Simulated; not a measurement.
# ZrO2 (P2_1/c): a series of runs

One crystal, ZrO2, is run at these levels: revPBE, PBE; tasks: band structure.

Everything below comes from runs of the program. Logs are shortened: lines on timing, memory, paths and dates and some standing lists are left out, and cuts for length are marked.

**Measured values to compare with.**

From “The Role of Oxygen Vacancies in Phase Transition and the Optical Absorption Properties within Nanocrystalline ZrO2”, 2024, pmc:11173411, for a bulk crystal of ZrO2: band gap 5.83 eV (direct).

The results are compared with them further down.

## Step 1: Starting point

Symmetry: P2_1/c, No. 14, monoclinic system. The conventional cell has a = 5.149 Å, b = 5.202 Å, c = 5.323 Å, α = 90.00°, β = 99.16°, γ = 90.00°. Around Zr (site symmetry 1) lie 7 O at 2.05 to 2.27 Å. O (site symmetry 1) has 3 Zr at 2.05 to 2.16 Å as nearest neighbours. O (site symmetry 1) is surrounded by 4 Zr at 2.15 to 2.27 Å.

## Step 2: Band structure, revPBE

input.yaml

```yaml
crystal:
  lattice:
    - [5.1487, 0.0, 0.0]
    - [0.0, 5.2023, 0.0]
    - [-0.8477618041, 0.0, 5.2551587544]
  atoms:
    - { symbol: Zr, position: [0.2762, 0.4603, 0.709] }
    - { symbol: Zr, position: [0.7238, 0.9603, 0.791] }
    - { symbol: Zr, position: [0.7238, 0.5397, 0.291] }
    - { symbol: Zr, position: [0.2762, 0.0397, 0.209] }
    - { symbol: O, position: [0.0694, 0.1685, 0.8463] }
    - { symbol: O, position: [0.9306, 0.6685, 0.6537] }
    - { symbol: O, position: [0.9306, 0.8315, 0.1537] }
    - { symbol: O, position: [0.0694, 0.3315, 0.3463] }
    - { symbol: O, position: [0.449, 0.7441, 0.9792] }
    - { symbol: O, position: [0.551, 0.2441, 0.5208] }
    - { symbol: O, position: [0.551, 0.2559, 0.0208] }
    - { symbol: O, position: [0.449, 0.7559, 0.4792] }
hamiltonian:
  xc: revpbe
  pseudopotentials: { kind: paw }
kpoints:
  mp_grid: { grid: [5, 5, 5] }
  band_path:
    path:
      - [[0.0, 0.0, 0.0], [0.0, 0.0, 0.5], [-0.433986103, 0.0, 0.5714582014], [-0.5, 0.0, 0.5], [-0.5, 0.5, 0.5], [-0.566013897, 0.5, 0.4285417986], [-0.5, 0.5, 0.0], [-0.5, 0.0, 0.0], [-0.566013897, 0.0, 0.4285417986]]
      - [[-0.433986103, 0.5, 0.5714582014], [0.0, 0.5, 0.5], [0.0, 0.5, 0.0]]
      - [[0.0, 0.0, 0.5], [0.0, 0.5, 0.5]]
    npoints: 10
scf:
  occupations: { method: fermi_dirac, width: 0.05 }
  n_extra_bands: 30
output:
  forces: true
  stress: true
  eigenvalues: true
  fatbands: false
```

Potentials or basis: built-in PAW.

Launch:

```
$ dft run input.yaml --threads 2 --pin off --max-ram 5120MiB --backend cpu --events-out ev --progress --plain --runs-dir out
```

Standard output:

```text
Warning: RAYON_NUM_THREADS=2 ignored (pool sized by the plan → 2); use --threads N
scf.n_extra_bands = 30 over 48 filled bands (N_el = 96.0): the run solves 78 bands
Engine: dft, aarch64-unknown-linux-gnu
Pseudopotentials: kind: paw
Pseudopotential: Zr, paw, valence charge 12, recommended cutoff 420 eV (normal), Zr.paw
Pseudopotential: O, paw, valence charge 6, recommended cutoff 420 eV (normal), O.paw
Functional definition: revPBE
  parameter kappa = 1.245
  parameter beta = 0.06672455060314922
  exchange = pbe_x(kappa = kappa, mu = beta*pi^2/3)
  correlation = pbe_c(beta = beta)
Crystal: 12 atoms, lattice volume = 140.760 Å³
Basis set: ecut = 420 eV, 2755 PW (Γ), exchange–correlation on 72×72×72 points (8 copies of the dense FFT grid, shifted against one another)
Bands: 78, of which v1, the nominal top of the filled ones, is band 48 counted from 1 (47 counted from 0)
Symmetry: 4 space group operations
Space group: P21/c (ITA 14), of the structure as read, at distance tolerance 5.2e-5 Å
k-points: 39 of 125
Non-local potential: Zr, projectors of the file, l = 0: 3, l = 1: 2, l = 2: 2, l = 3: 2
Non-local potential: O, projectors of the file, l = 0: 2, l = 1: 2, l = 2: 1
PAW form: soft (Blöchl's): semilocal exchange-correlation on the pseudo side does not see the compensation charge
PAW frozen core: Zr, regenerated for the run's functional, and the local potential with it (the file was generated under x = pbe(κ = 0.804, μ = 0.2195149727645171), c = pbe(β = 0.06672455060314922))
PAW frozen core: O, regenerated for the run's functional, and the local potential with it (the file was generated under x = pbe(κ = 0.804, μ = 0.2195149727645171), c = pbe(β = 0.06672455060314922))
PAW one-centre angular grid: Zr, 590 points (default); XC on 64 Gauss nodes
PAW one-centre angular grid: O, 110 points (default); XC on 64 Gauss nodes
Initial density: superposition of atomic densities (neutral atoms: chi_scale 0, normalization atom), corrected by the library's trained network
Initial wavefunctions: pseudopotential atomic-orbital guess
Functional: x = revpbe(κ = 1.245, μ = 0.2195149727645171), c = pbe(β = 0.06672455060314922)
SCF iter   1: F=—  HF=-21325.177058 eV  |F-HF|=—  |Δ(HF+E_count)|=         —  Δρ=3.96e-3  dr2=8.91e-3  ethr=1.77e-3  ⟨swp⟩=5.1  Hψ=12168  notcnv=0  defer=460
preconditioner: auto → Resta (q_TF=auto, 2.560 Å⁻¹)  ε∞=3.1  [insulator: Δε(μ)=3.760 eV  Ē_g=20.078 eV  σ=0.050 eV  W_gap=1.00  n_scr=34 (ndim 8)  ℏωp=29.4 eV  f_vac=0.028  D(μ)=0.00/eV (n_scr^D=0)  ε∞_Penn≈3.1]
SCF iter   2: F=—  HF=-21325.178860 eV  |F-HF|=—  |Δ(HF+E_count)|=   1.80e-3  Δρ=2.16e-3  dr2=2.10e-3  ethr=9.28e-6  ⟨swp⟩=2.0  Hψ=5365  notcnv=0  defer=603
SCF iter   3: F=—  HF=-21325.180221 eV  |F-HF|=—  |Δ(HF+E_count)|=   1.36e-3  Δρ=9.20e-4  dr2=7.37e-4  ethr=2.19e-6  ⟨swp⟩=2.0  Hψ=3089  notcnv=0  defer=603
SCF iter   4: F=—  HF=-21325.180486 eV  |F-HF|=—  |Δ(HF+E_count)|=   2.65e-4  Δρ=1.22e-4  dr2=1.85e-5  ethr=7.67e-7  ⟨swp⟩=2.0  Hψ=3200  notcnv=0  defer=603
SCF iter   5: F=—  HF=-21325.180483 eV  |F-HF|=—  |Δ(HF+E_count)|=   3.00e-6  Δρ=8.23e-5  dr2=7.62e-6  ethr=1.92e-8  ⟨swp⟩=2.0  Hψ=3372  notcnv=0  defer=603
SCF iter   6: F=—  HF=-21325.180484 eV  |F-HF|=—  |Δ(HF+E_count)|=   1.56e-6  Δρ=2.59e-5  dr2=8.62e-7  ethr=7.94e-9  ⟨swp⟩=2.0  Hψ=3341  notcnv=0  defer=603
SCF iter   7: F=-21325.180485 eV  HF=-21325.180485 eV  |F-HF|=1.41e-7  |Δ(HF+E_count)|=   7.31e-7  Δρ=6.32e-6  dr2=4.89e-8  ethr=1.04e-10  ⟨swp⟩=9.4  Hψ=15936  notcnv=0
SCF 1 converged in 7 iterations: F = -21325.180485 eV  dr2 = 4.89e-8
NSCF: frozen V_eff on 113 k-points
SCF converged after 7 iterations
Free energy (F): -21325.180485 eV
Harris-Foulkes:  -21325.180485 eV  (|F-HF|=1.41e-7)
Internal energy: -21325.180485 eV  (E = F + TS)
E sigma→0 (E₀):  -21325.180485 eV
Fermi energy:    12.495473 eV
--- Per-component energies (eV) ---
  E_band       = -354.715946
  E_kinetic    = 2755.223273
  E_local      = -5078.662986  (includes V_loc(G=0)·N_el)
  E_nonlocal   = 678.030131
  E_hartree    = 1709.034894
  E_xc         = -1251.022434
  E_vxc        = -1532.469388  (∫ρ·V_xc dr)
  E_paw        = -13102.265556  (= ΣΔE_a)
  E_vpaw       = -594.920223  (= ΣTr[D̂ρ^β])
  E_aug_tail   = 0.019799  (compensation charges beyond the density's cutoff)
  E_ewald      = -7035.190292
  E_core_change = -0.347314  (= ΣΔE_core)
  E_smearing   = -0.000000  (= −TS)
  E_closure    = -0.000000  (closes the sum)
  Σ components = -21325.180485   (vs F -21325.180485, Δ=0.00e0)
--- Forces (eV/Å), atoms counted from 1 ---
  atom   1  Zr     0.00196548    -0.11189379     0.09756744
  atom   2  Zr    -0.00196548    -0.11189379    -0.09756744
  atom   3  Zr    -0.00196548     0.11189379    -0.09756744
  atom   4  Zr     0.00196548     0.11189379     0.09756744
  atom   5  O     -0.05424260     0.01537783    -0.09879426
  atom   6  O      0.05424260     0.01537783     0.09879426
  atom   7  O      0.05424260    -0.01537783     0.09879426
  atom   8  O     -0.05424260    -0.01537783    -0.09879426
  atom   9  O     -0.05437357    -0.11574426    -0.03503701
  atom  10  O      0.05437357    -0.11574426     0.03503701
  atom  11  O      0.05437357     0.11574426     0.03503701
  atom  12  O     -0.05437357     0.11574426    -0.03503701
  max |Σ_I F_I| component: 1.39e-17 eV/Å
--- Stress (GPa, compression-positive) ---
        7.907115       0.000000      -0.215248
        0.000000       8.454141       0.000000
       -0.215249       0.000000       7.791811
  P = ⅓ Tr σ = 8.0510 GPa (80.510 kbar)
--- Band table (eV; the first three rows and the last of 39) ---
  k-point 0: bands = ["-36.9424", "-36.8808", "-36.8726", "-36.8725", "-15.5870", "-15.5278", "-15.5197", "-15.1801", "-15.0961", "-15.0377", "-14.9806", "-14.9493", "-14.9102", "-14.8791", "-14.8361", "-14.7595", "-7.0470", "-6.0861", "-5.9243", "-5.8326", "-5.2652", "-5.1886", "-4.9758", "-4.8720", "5.6371", "5.6467", "6.0701", "6.2241", "6.2370", "6.5816", "7.4111", "7.5639", "7.8500", "8.0425", "8.0914", "8.1568", "8.7503", "8.7924", "8.8406", "8.8905", "8.9946", "9.4344", "9.5301", "9.8198", "10.0352", "10.1320", "10.4149", "10.6260", "14.7152", "15.0318", "15.3225", "15.5846", "15.6620", "16.0632", "16.1507", "16.4494", "16.5102", "17.0193", "17.1607", "17.1702", "17.5101", "17.5926", "17.9455", "18.7078", "18.7352", "19.0286", "19.7548", "19.9533", "20.3801", "22.8368", "23.0948", "23.1969", "24.0319", "24.2371", "25.1694", "25.2788", "25.5528", "25.7716"]
  k-point 1: bands = ["-36.9364", "-36.8861", "-36.8732", "-36.8727", "-15.5501", "-15.4923", "-15.4621", "-15.2210", "-15.1532", "-15.0062", "-14.9783", "-14.9706", "-14.9156", "-14.8775", "-14.8450", "-14.8192", "-6.8909", "-6.0399", "-5.9076", "-5.8100", "-5.3184", "-5.2517", "-5.0618", "-4.9152", "5.7313", "5.8335", "6.1568", "6.3209", "6.4863", "6.7155", "7.2813", "7.5278", "7.6801", "7.9338", "8.0792", "8.2810", "8.4249", "8.6685", "8.7336", "9.0127", "9.1006", "9.2475", "9.4489", "9.8113", "9.9557", "10.0865", "10.2946", "10.4741", "14.7610", "15.0371", "15.1340", "15.5450", "15.8934", "16.0729", "16.3403", "16.4213", "16.6511", "16.7742", "17.1802", "17.5553", "17.6192", "17.8507", "17.9689", "18.6670", "18.7019", "19.1110", "19.5480", "19.9990", "20.2806", "21.9119", "23.2611", "23.5211", "24.2686", "24.3241", "24.9703", "25.5609", "25.7990", "25.9115"]
  k-point 2: bands = ["-36.9207", "-36.9014", "-36.8733", "-36.8730", "-15.4463", "-15.4060", "-15.3437", "-15.2916", "-15.2618", "-15.0895", "-14.9611", "-14.9502", "-14.9394", "-14.9102", "-14.8714", "-14.8647", "-6.4907", "-6.0314", "-5.9325", "-5.8690", "-5.3423", "-5.2405", "-5.2352", "-5.0599", "5.9951", "6.2197", "6.3451", "6.5405", "6.9835", "7.0060", "7.1585", "7.2036", "7.3031", "7.8914", "7.9296", "8.0507", "8.1809", "8.5218", "8.5815", "9.0115", "9.0501", "9.2646", "9.3283", "9.7421", "9.9168", "9.9744", "10.1151", "10.2328", "14.8627", "14.9930", "15.1292", "15.2956", "16.0985", "16.1079", "16.5487", "16.6067", "16.6608", "16.7003", "17.2957", "17.4947", "18.1397", "18.2238", "18.3169", "18.6017", "18.6407", "19.0664", "19.5141", "20.0172", "20.1508", "20.6405", "23.5235", "23.9339", "24.1996", "24.6933", "24.8274", "25.3673", "25.9915", "26.2655"]
  k-point 38: bands = ["-36.9105", "-36.9004", "-36.8803", "-36.8769", "-15.5228", "-15.4884", "-15.4181", "-15.3519", "-15.1520", "-15.0515", "-14.9786", "-14.9413", "-14.8927", "-14.8740", "-14.8407", "-14.8179", "-6.4106", "-6.1829", "-5.9394", "-5.8894", "-5.3414", "-5.3050", "-5.0611", "-5.0406", "6.1680", "6.3142", "6.5315", "6.5564", "6.6910", "6.9237", "7.0798", "7.1229", "7.5270", "7.8702", "8.0144", "8.3203", "8.3712", "8.4379", "8.7861", "9.0226", "9.0946", "9.3504", "9.4288", "9.4512", "9.7033", "9.7671", "9.8786", "9.9971", "14.8273", "14.9547", "15.2142", "15.4420", "15.9006", "15.9628", "16.0768", "16.2092", "16.4494", "16.6484", "17.2171", "17.4857", "17.7852", "17.8625", "18.5315", "18.9850", "19.2099", "19.4150", "19.7906", "19.9754", "20.9216", "21.5931", "21.9675", "22.3810", "23.6893", "23.9385", "24.5977", "24.9863", "26.6762", "26.8718"]
```

Run time: 31 s. Hardware: 2 threads of Arm Neoverse V2, shared host; peak memory 0.79 GiB.

What came out:

```
Free energy             : -21325.1805 eV
Pressure                : 8.1 GPa
Largest force           : 0.148 eV/Å
Band gap on the k mesh  : 3.73 eV, indirect (least direct gap 3.79 eV)
Band gap along the path : 3.71 eV, indirect (least direct gap 3.76 eV)
```

Forces in eV/Å, atoms in the order of the input:
```
Zr   0.002 -0.112  0.098
Zr  -0.002 -0.112 -0.098
Zr  -0.002  0.112 -0.098
Zr   0.002  0.112  0.098
O   -0.054  0.015 -0.099
O    0.054  0.015  0.099
O    0.054 -0.015  0.099
O   -0.054 -0.015 -0.099
O   -0.054 -0.116 -0.035
O    0.054 -0.116  0.035
O    0.054  0.116  0.035
O   -0.054  0.116 -0.035
```

Stress tensor (GPa, compression positive):
```
 7.91  0.00 -0.22
 0.00  8.45  0.00
-0.22  0.00  7.79
```

Levels at the corners of the path, in eV from the valence-band top:
| point | band 45 | band 46 | band 47 | band 48 | band 49 | band 50 | band 51 | band 52 |
| --- | --- | --- | --- | --- | --- | --- | --- | --- |
| Γ | -0.59 | -0.49 | -0.21 | 0.00 | 4.09 | 4.41 | 4.70 | 4.96 |
| Y | -0.75 | -0.75 | -0.45 | -0.45 | 4.30 | 4.30 | 4.57 | 4.57 |
| H | -0.98 | -0.72 | -0.62 | -0.33 | 3.84 | 4.00 | 4.87 | 4.93 |
| C | -0.92 | -0.92 | -0.47 | -0.47 | 3.90 | 3.90 | 4.93 | 4.93 |
| E | -0.99 | -0.99 | -0.69 | -0.69 | 4.15 | 4.15 | 4.67 | 4.67 |
| M1 | -0.98 | -0.98 | -0.67 | -0.67 | 4.16 | 4.16 | 4.69 | 4.69 |
| A | -0.92 | -0.92 | -0.56 | -0.56 | 4.34 | 4.34 | 4.66 | 4.66 |
| X | -0.71 | -0.55 | -0.41 | -0.07 | 3.71 | 4.58 | 4.61 | 4.79 |
| H1 | -0.98 | -0.72 | -0.62 | -0.33 | 3.84 | 4.00 | 4.87 | 4.93 |
| M | -0.98 | -0.98 | -0.67 | -0.67 | 4.16 | 4.16 | 4.69 | 4.69 |
| D | -0.88 | -0.88 | -0.64 | -0.64 | 4.40 | 4.40 | 4.57 | 4.57 |
| Z | -0.81 | -0.81 | -0.42 | -0.42 | 4.56 | 4.56 | 4.93 | 4.93 |
| Y | -0.75 | -0.75 | -0.45 | -0.45 | 4.30 | 4.30 | 4.57 | 4.57 |
| D | -0.88 | -0.88 | -0.64 | -0.64 | 4.40 | 4.40 | 4.57 | 4.57 |

Caveat: the pressure holds a Pulay correction of +0.6 GPa for the finite cutoff; the PAW data sets come from PBE, with cores solved anew for the run's functional, which leaves a small shift of forces and pressure.

## Step 3: Band structure, PBE

Edit input.yaml of step 2 so:

```diff
@@ -19,4 +19,4 @@
 hamiltonian:
-  xc: revpbe
-  pseudopotentials: { kind: paw }
+  xc: pbe
+  pseudopotentials: { kind: paw, partial_waves: polarizable }
 kpoints:
@@ -37 +37,5 @@
   fatbands: false
+  write_density: true
+  write_potential: true
+  elf: true
+  volumetric_format: npy
```

Potentials or basis: built-in PAW polarizable.

Launch:

```
$ dft run input.yaml --threads 2 --pin off --max-ram 5120MiB --backend cpu --events-out ev --progress --plain --runs-dir out
```

Wall time 32 s (2 threads of Arm Neoverse V2, shared host); peak memory 0.95 GiB.

Results (log left out):

| Quantity | Value |
| --- | --- |
| Free energy | -21296.0762 eV |
| Pressure | 4.9 GPa |
| Largest force | 0.139 eV/Å |
| Band gap on the k mesh | 3.69 eV, indirect (least direct gap 3.75 eV) |
| Band gap along the path | 3.67 eV, indirect (least direct gap 3.72 eV) |

Forces on the atoms (eV/Å):
```
Zr   0.001 -0.111  0.084
Zr  -0.001 -0.111 -0.084
Zr  -0.001  0.111 -0.084
Zr   0.001  0.111  0.084
O   -0.050  0.011 -0.076
O    0.050  0.011  0.076
O    0.050 -0.011  0.076
O   -0.050 -0.011 -0.076
O   -0.032 -0.112 -0.032
O    0.032 -0.112  0.032
O    0.032  0.112  0.032
O   -0.032  0.112 -0.032
```

Stress tensor (GPa, compression positive):
```
 4.79  0.00 -0.34
 0.00  5.28  0.00
-0.34  0.00  4.68
```

Levels at the corners of the path, in eV from the valence-band top:
| point | band 46 | band 47 | band 48 | band 49 | band 50 | band 51 |
| --- | --- | --- | --- | --- | --- | --- |
| Γ | -0.50 | -0.21 | 0.00 | 4.04 | 4.38 | 4.66 |
| Y | -0.75 | -0.46 | -0.46 | 4.26 | 4.26 | 4.54 |
| H | -0.72 | -0.62 | -0.33 | 3.80 | 3.96 | 4.84 |
| C | -0.93 | -0.47 | -0.47 | 3.86 | 3.86 | 4.90 |
| E | -1.00 | -0.69 | -0.69 | 4.10 | 4.10 | 4.63 |
| M1 | -0.99 | -0.67 | -0.67 | 4.11 | 4.11 | 4.66 |
| A | -0.93 | -0.56 | -0.56 | 4.30 | 4.30 | 4.63 |
| X | -0.55 | -0.41 | -0.07 | 3.67 | 4.54 | 4.58 |
| H1 | -0.72 | -0.62 | -0.33 | 3.80 | 3.96 | 4.84 |
| M | -0.99 | -0.67 | -0.67 | 4.11 | 4.11 | 4.66 |
| D | -0.88 | -0.64 | -0.64 | 4.37 | 4.37 | 4.52 |
| Z | -0.82 | -0.43 | -0.43 | 4.52 | 4.52 | 4.90 |
| Y | -0.75 | -0.46 | -0.46 | 4.26 | 4.26 | 4.54 |
| D | -0.88 | -0.64 | -0.64 | 4.37 | 4.37 | 4.52 |

Caveat: the pressure holds a Pulay correction of +0.7 GPa for the finite cutoff.

## Step 4: Against experiment

Step 2. Against the measured gap of ZrO2, 5.83 eV (direct; quoted in “The Role of Oxygen Vacancies in Phase Transition and the Optical Absorption Properties within Nanocrystalline ZrO2”, 2024, pmc:11173411), the calculated 3.71 eV is off by -2.12 eV. Spin-orbit coupling on Zr is left out. The value is that of revPBE, without temperature or zero-point motion. Semilocal functionals fall short of measured gaps as a rule.

Step 3. Against the measured gap of ZrO2, 5.83 eV (direct; quoted in “The Role of Oxygen Vacancies in Phase Transition and the Optical Absorption Properties within Nanocrystalline ZrO2”, 2024, pmc:11173411), the calculated 3.67 eV is off by -2.16 eV. Spin-orbit coupling on Zr is left out. The value is that of PBE, without temperature or zero-point motion. Semilocal functionals fall short of measured gaps as a rule.
